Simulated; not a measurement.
**Calculation log, YSb (Fm-3m) (bands, slopes and optics on a fine k mesh)**

Computed with r²SCAN, all-electron LAPW, scalar-relativistic; not a measurement.

Cell and atoms were relaxed beforehand by PAW with this functional.

Launched as:

```sh
dft run input.yaml --threads 1 --pin off --max-ram 3072MiB --backend cpu --events-out ev --progress --plain --runs-dir out
```

Input:

```yaml
crystal:
  lattice:
    - [0.0, 3.10478022008, 3.10478022008]
    - [3.10478022008, 0.0, 3.10478022008]
    - [3.10478022008, 3.10478022008, 0.0]
  atoms:
    - { symbol: "Y", position: [0.5, 0.5, 0.5] }
    - { symbol: Sb, position: [0.0, 0.0, 0.0] }
kpoints:
  mp_grid: { grid: [10, 10, 10] }
scf:
  occupations: { method: fermi_dirac, width: 0.08 }
hamiltonian:
  xc: r2scan
  pseudopotentials: { kind: all_electron, lapw: { basis_error: 0.001 } }
output:
  forces: true
  stress: true
  eigenvalues: true
  eigenstates:
    nscf_kmesh: { grid: [16, 16, 16] }
    de_dk: true
    e_range: [-14, 14]
  optics:
    e_range: [0, 20]
    de: 0.2
    sigma: 0.2
    bands: { spectra_wanted_up_to: 20 }
    nscf_kmesh: { grid: [16, 16, 16] }
    drude_damping: 0.03
checkpoint:
  write: ck
  write_wavefunctions: false
```

Output (shortened where marked):

```
Warning: RAYON_NUM_THREADS=1 ignored (pool sized by the plan → 1); use --threads N
LAPW: plane waves up to 6.899 Å⁻¹, error target 1.0e-3 eV per atom; small_component_spin mean_spin; Y in spheres of 1.516 Å, 27 of its electrons in bands, Dirac shells []; Sb in spheres of 1.589 Å, 23 of its electrons in bands, ...
Engine: dft, x86_64-unknown-linux-gnu
Pseudopotentials: kind: all_electron
Pseudopotential: Y, LAPW, valence charge 27, lapw/all_electron/scalar/gaussian/Y, Koelling and Harmon's equation, gaussian nucleus
Pseudopotential: Sb, LAPW, valence charge 23, lapw/all_electron/scalar/gaussian/Sb, Koelling and Harmon's equation, gaussian nucleus
Functional definition: r2SCAN
  parameter k0 = 0.174
  parameter k1 = 0.065
  parameter a1 = 4.9479
  exchange = r2scan_x(k0 = k0, k1 = k1, a1 = a1)
  correlation = r2scan_c
Crystal: 2 atoms, lattice volume = 59.858 Å³
Basis set: ecut = 181.33916442466958 eV, 331 PW (Γ), exchange–correlation at level 3
Bands: 30, of which v1, the nominal top of the filled ones, is band 25 counted from 1 (24 counted from 0)
Symmetry: 48 space group operations
Space group: Fm-3m (ITA 225), of the structure as read, at distance tolerance 3.9e-5 Å
k-points: 47 of 1000
Non-local potential: Y, projectors of the file, none
Non-local potential: Sb, projectors of the file, none
Initial density: superposition of atomic densities (chi_scale 0.1, normalization cell, long waves kept (reshape's long-wave potential 0.00 eV rms))
Initial wavefunctions: plane waves of lowest kinetic energy (no species holds an atomic orbital)
Functional: x = r2scan, c = r2scan; τ floored in thin density (d = 2e-4 eV/Å³)
iter 1 solved again at ethr=1.42e-3 eV; its pass at ethr=1.00e-1 eV (dr2=7.12e-1 eV) is discarded
SCF iter   1: F=—  HF=-268529.386034 eV  |F-HF|=—  |Δ(HF+E_count)|=         —  Δρ=2.28e-2  dr2=7.12e-1  dr2_τ=3.27e-2  ethr=1.42e-3  ⟨swp⟩=2.1  Hψ=8396  notcnv=0
preconditioner: auto → none  [insulator: Δε(μ)=0.295 eV  Ē_g=7.672 eV  σ=0.080 eV  W_gap=0.67  n_scr=14 (ndim 8)  ℏωp=13.6 eV  f_vac=0.000  D(μ)=0.18/eV (n_scr^D=0)  ε∞_Penn≈4.1]
iter 2 solved again at ethr=4.67e-5 eV; its pass at ethr=1.42e-3 eV (dr2=2.34e-2 eV) is discarded
SCF iter   2: F=—  HF=-268529.390042 eV  |F-HF|=—  |Δ(HF+E_count)|=   4.01e-3  Δρ=6.27e-3  dr2=2.34e-2  dr2_τ=4.56e-2  ethr=4.67e-5  ⟨swp⟩=2.0  Hψ=7343  notcnv=0
SCF iter   3: F=—  HF=-268529.428222 eV  |F-HF|=—  |Δ(HF+E_count)|=         —  Δρ=4.12e-3  dr2=1.64e-2  dr2_τ=1.35e-2  ethr=4.67e-5  ⟨swp⟩=3.0  Hψ=4373  notcnv=0
the basis was enlarged: its passes take 833.3 KiB over the memory plan, 1 of 1 planned eigensolver slots
SCF iter   4: F=—  HF=-268529.439795 eV  |F-HF|=—  |Δ(HF+E_count)|=   1.16e-2  Δρ=5.19e-4  dr2=1.09e-4  dr2_τ=3.75e-3  ethr=3.29e-5  ⟨swp⟩=2.0  Hψ=4415  notcnv=0
SCF iter   5: F=—  HF=-268529.439895 eV  |F-HF|=—  |Δ(HF+E_count)|=   9.98e-5  Δρ=7.77e-5  dr2=3.40e-6  dr2_τ=3.10e-5  ethr=2.18e-7  ⟨swp⟩=3.0  Hψ=4621  notcnv=0
SCF iter   6: F=—  HF=-268529.439907 eV  |F-HF|=—  |Δ(HF+E_count)|=   1.20e-5  Δρ=2.09e-5  dr2=1.46e-7  dr2_τ=1.50e-6  ethr=6.79e-9  ⟨swp⟩=3.0  Hψ=4671  notcnv=0
SCF iter   7: F=—  HF=-268529.439909 eV  |F-HF|=—  |Δ(HF+E_count)|=   2.00e-6  Δρ=4.86e-6  dr2=1.27e-8  dr2_τ=4.89e-10  ethr=2.91e-10  ⟨swp⟩=3.0  Hψ=4671  notcnv=0
SCF iter   8: F=—  HF=-268529.439909 eV  |F-HF|=—  |Δ(HF+E_count)|=   1.81e-7  Δρ=5.44e-7  dr2=1.96e-10  dr2_τ=1.39e-9  ethr=2.54e-11  ⟨swp⟩=3.1  Hψ=4676  notcnv=0
SCF iter   9: F=—  HF=-268529.439909 eV  |F-HF|=—  |Δ(HF+E_count)|=   7.68e-9  Δρ=1.41e-7  dr2=1.48e-11  dr2_τ=1.15e-11  ethr=5.92e-12 (applied; sched 1.00e-12)  ⟨swp⟩=3.0  Hψ=4478  notcnv=0
SCF iter  10: F=-268529.439909 eV  HF=-268529.439909 eV  |F-HF|=5.82e-11  |Δ(HF+E_count)|=   1.34e-9  Δρ=1.79e-8  dr2=2.07e-13  dr2_τ=4.74e-12  ethr=5.62e-12 (applied; sched 1.00e-12)  ⟨swp⟩=2.0  Hψ=4286  notcnv=0
SCF 1 converged in 10 iterations: F = -268529.439909 eV  dr2 = 2.07e-13
NSCF: frozen V_eff on 145 k-points
the basis was enlarged: its passes take 2.8 MiB over the memory plan, 1 of 1 planned eigensolver slots
NSCF: frozen V_eff on 145 k-points
SCF converged after 10 iterations
Free energy (F): -268529.439909 eV
Harris-Foulkes:  -268529.439909 eV  (|F-HF|=5.82e-11)
Internal energy: -268529.435131 eV  (E = F + TS)
E sigma→0 (E₀):  -268529.437520 eV
Entropy (-TS):   -0.004778 eV (-2.389 meV/atom)
Fermi energy:    12.117245 eV
--- Per-component energies (eV) ---
  E_band       = -4040.798338
  E_kinetic    = 280895.239737
  E_xc         = -7671.217493
  E_electrostatic = -541753.457375  (all electrons and nuclei)
  E_smearing   = -0.004778  (= −TS)
  E_closure    = 0.000000  (closes the sum)
  Σ components = -268529.439909   (vs F -268529.439909, Δ=0.00e0)
  Basis errors (estimates in eV, not in F): energy 6.1e-4 per atom: plane waves 5.5e-4 (3.9e-4 summed), levels above the bands 1.3e-27, relativity 2.0e-7, radial functions 5.6e-5, core shells 2.5e-7; eigenvalues (radial functions ...
--- Forces (eV/Å), atoms counted from 1 ---
  atom   1  Y      0.00000000     0.00000000     0.00000000
  atom   2  Sb    -0.00000000     0.00000000    -0.00000000
  max |Σ_I F_I| component: 9.86e-31 eV/Å
--- Stress (GPa, compression-positive) ---
       -0.005724       0.000000      -0.000000
        0.000000      -0.005724       0.000000
       -0.000000       0.000000      -0.005724
  P = ⅓ Tr σ = -0.0057 GPa (-0.057 kbar)
--- Fermi surface from the table of eigenstates, both spin states counted (twice the sheets' area in a run without spin) ---
  How far the three rows differ hints at the mesh's error and does not bound it.
  reading                E - E_F (eV)   area (Å⁻²)  resistivity times mean free path along x, y, z (Ω·m²), under one mean free path over the surface
  by tetrahedra                0.0213        3.417  8.9478e-15  8.9478e-15  8.9478e-15
  by the states' slopes       -0.0007        4.095  7.4648e-15  7.4648e-15  7.4648e-15
  on every second point        0.0536        1.586  1.9275e-14  1.9275e-14  1.9275e-14
```

The run converged.

Head of optics.tsv:

```
# E[eV]	eps2_interband_xx	eps2_interband_yy	eps2_interband_zz	eps2_interband_xy	eps2_interband_xz	eps2_interband_yz	eps1_interband_xx	eps1_interband_yy	eps1_interband_zz	
# format = dft-optics/6
# intraband_term = drude
# n_periodic_directions = 3
# eps1_interband_at_0(xx yy zz xy xz yz) = 26.980363 26.980363 26.980363 -0.000000 0.000000 0.000000
# k_sum = mesh_points (the levels between the k-points could not be solved for (on LAPW and under a meta-GGA on two components they never are), or show one that a k-point
# f_sum_interband_n_eff(xx yy zz) = 23.935566 23.935566 23.935566
# fermi_ev = 12.117761
# fermi_mp_grid = 16 16 16
# fermi_mp_shift = 0 0 0
# occupation_method = fermi_dirac
# smearing_width_ev = 8e-2
# intraband_participation_number = 139.576795 of 4096 mesh points
# intraband_mesh_spread = 0.749718
# drude_damping_ev = 3e-2
# drude_plasma_energy_squared_ev2(xx yy zz xy xz yz) = 4.544059 4.544059 4.544059 0.000000 -0.000000 0.000000
# drude_plasma_energy_ev(xx yy zz) = 2.131680 2.131680 2.131680
# intraband_mesh_error_estimate(xx yy zz lowest highest) = -0.077752 -0.077752 -0.077752 -0.077752 -0.077752
# f_sum_intraband_n_eff(xx yy zz) = 0.197266 0.197266 0.197266
# unresolved_interband_energy_squared_ev2(xx yy zz xy xz yz) = 0.008328 0.008328 0.008328 -0.000000 0.000000 0.000000
# f_sum_unresolved_interband_n_eff(xx yy zz) = 0.000362 0.000362 0.000362
# f_sum_n_eff(xx yy zz) = 24.133193 24.133193 24.133193 of n_electrons = 50.000000
# loss_f_sum_n_eff(xx yy zz) = 24.133181 24.133181 24.133181
# perfect_screening_sum(xx yy zz) = 1.000000 1.000000 1.000000
# perfect_screening_sum_on_rows(xx yy zz) = 0.981834 0.981834 0.981834
# perfect_screening_limit(xx yy zz) = 1.000000 1.000000 1.000000
# n_bands = 65
# n_bands_set_by = photon_energy
# valid_up_to_ev = 33.631247
# evaluated_top_ev = 325.600000
```

Head of eigenstates.tsv:

```
# spin	ik	k_frac_1	k_frac_2	k_frac_3	k_cart_x_inv_ang	k_cart_y_inv_ang	k_cart_z_inv_ang	n_plane_waves	band	set	set_size	e_ev	residual_ev	de_dk_x_ev_times_ang	de_dk_y_ev_t
# format = dft-eigenstates/6
# source = nscf_kmesh_points
# nscf_kmesh_grid = 16 16 16
# nscf_kmesh_shift = 0 0 0
# n_kpoints = 145
# n_rows = 1302
# fermi_ev = 1.2117244613648785e1
# fermi_mp_grid = 10 10 10
# fermi_mp_shift = 0 0 0
# fermi_n_kpoints = 47
# fermi_n_bands = 30
# fermi_largest_filled_residual_ev = 1.0438392366420132e-6
# n_electrons = 5e1
# occupation_method = fermi_dirac
# smearing_width_ev = 8e-2
# xc_rung = meta_gga
# e_minus_fermi_range_ev = -1.4e1 1.4e1
# overlap = augmented
# smooth_dims = 20 20 20
# scf_smooth_dims = 20 20 20
# fft_grid_basis = 1 0 0 0 1 0 0 0 1
# n_bands_solved = 35
# n_bands_printed_max = 30
# set_resolution_ev = 5.834378197896498e-6
# degenerate_levels = group_imposed
```

### Optical peaks

Independent-particle optical response of a crystal from Kohn-Sham bands on the fine mesh with a Drude term, no local fields or excitons; Cartesian axes as in the input; a zero of eps1 gives a sharp plasmon only where eps2 is small.

* Fine mesh: 16, 16, 16
* Window top: 20 eV
* Line width: 0.2 eV
* Drude damping: 0.03 eV
* Further gaussian width: 0.3 eV
* ε₁ rises through zero at x: 0.48, 14.97 eV
* ε₂ there x: 5.42, 0.19
* Plasma energy (x, y, z): 2.106, 2.106, 2.106 eV
* Reflectivity at 1 eV, x-polarised: 0.3807
* Reflectivity at 2 eV, x-polarised: 0.3972
* Reflectivity at 3 eV, x-polarised: 0.3824

Optical constants:

Normal incidence from vacuum, light polarised along x.

```json
{
  "Fine mesh": "16, 16, 16",
  "Line width": "0.2 eV",
  "Drude damping": "0.03 eV",
  "Further gaussian width": "0.3 eV"
}
```

```csv
photon energy (eV),refractive index,extinction,reflectivity,loss function,absorption (×10⁵ cm⁻¹)
0.8,3.584,0.801,0.338,0.0316,0.65
1.6,3.781,1.67,0.4103,0.0433,2.708
2.4,3.22,1.759,0.3838,0.0625,4.279
3.2,2.962,1.881,0.3841,0.0735,6.102
4,2.648,2.06,0.3965,0.0861,8.353
4.8,2.283,2.317,0.4344,0.0945,11.27
5.6,1.646,2.125,0.4283,0.134,12.06
6.4,1.689,1.921,0.3813,0.1516,12.46
7.2,1.207,2.31,0.527,0.1208,16.86
8,0.735,1.91,0.5584,0.1601,15.48
8.8,0.434,1.518,0.6018,0.2122,13.54
9.6,0.62,1.132,0.3648,0.5063,11.01
10.4,0.622,1.093,0.3494,0.5437,11.52
11.2,0.619,1.016,0.3224,0.6279,11.53
12,0.572,1.001,0.3411,0.6488,12.17
12.8,0.432,0.908,0.3995,0.7663,11.79
13.6,0.306,0.749,0.4598,1.069,10.33
14.4,0.26,0.488,0.4309,2.712,7.125
15.2,0.36,0.246,0.2464,4.91,3.785
16,0.517,0.166,0.1117,1.968,2.689
16.8,0.611,0.099,0.0618,0.8256,1.69
17.6,0.708,0.078,0.0312,0.4302,1.398
18.4,0.77,0.059,0.018,0.2547,1.095
19.2,0.835,0.044,0.0087,0.1487,0.847
20,0.875,0.041,0.0049,0.1225,0.835
```

**Dielectric function**

- Fine mesh: 16, 16, 16
- Line width: 0.2 eV
- Drude damping: 0.03 eV
- Further gaussian width: 0.3 eV

| photon energy (eV) | dielectric real xx | dielectric imag xx |
| --- | --- | --- |
| 0.8 | 12.2 | 5.743 |
| 1.6 | 11.51 | 12.63 |
| 2.4 | 7.276 | 11.33 |
| 3.2 | 5.234 | 11.15 |
| 4 | 2.765 | 10.91 |
| 4.8 | -0.159 | 10.58 |
| 5.6 | -1.805 | 6.997 |
| 6.4 | -0.837 | 6.488 |
| 7.2 | -3.88 | 5.576 |
| 8 | -3.107 | 2.808 |
| 8.8 | -2.115 | 1.317 |
| 9.6 | -0.896 | 1.403 |
| 10.4 | -0.807 | 1.36 |
| 11.2 | -0.649 | 1.257 |
| 12 | -0.674 | 1.144 |
| 12.8 | -0.639 | 0.784 |
| 13.6 | -0.468 | 0.459 |
| 14.4 | -0.171 | 0.254 |
| 15.2 | 0.069 | 0.177 |
| 16 | 0.24 | 0.172 |
| 16.8 | 0.364 | 0.121 |
| 17.6 | 0.496 | 0.111 |
| 18.4 | 0.589 | 0.09 |
| 19.2 | 0.695 | 0.073 |
| 20 | 0.763 | 0.072 |

Known limits: these sums move with the mesh, by several per cent and more for small sheets; Fermi surface not resolved by the mesh; spectra summed at the mesh points alone; Drude weight from the Fermi-surface sum.

Time and hardware: 90 s on 1 thread of Intel(R) Xeon(R) Platinum 8488C (Sapphire Rapids) (shared host), peak memory 0.53 GiB.
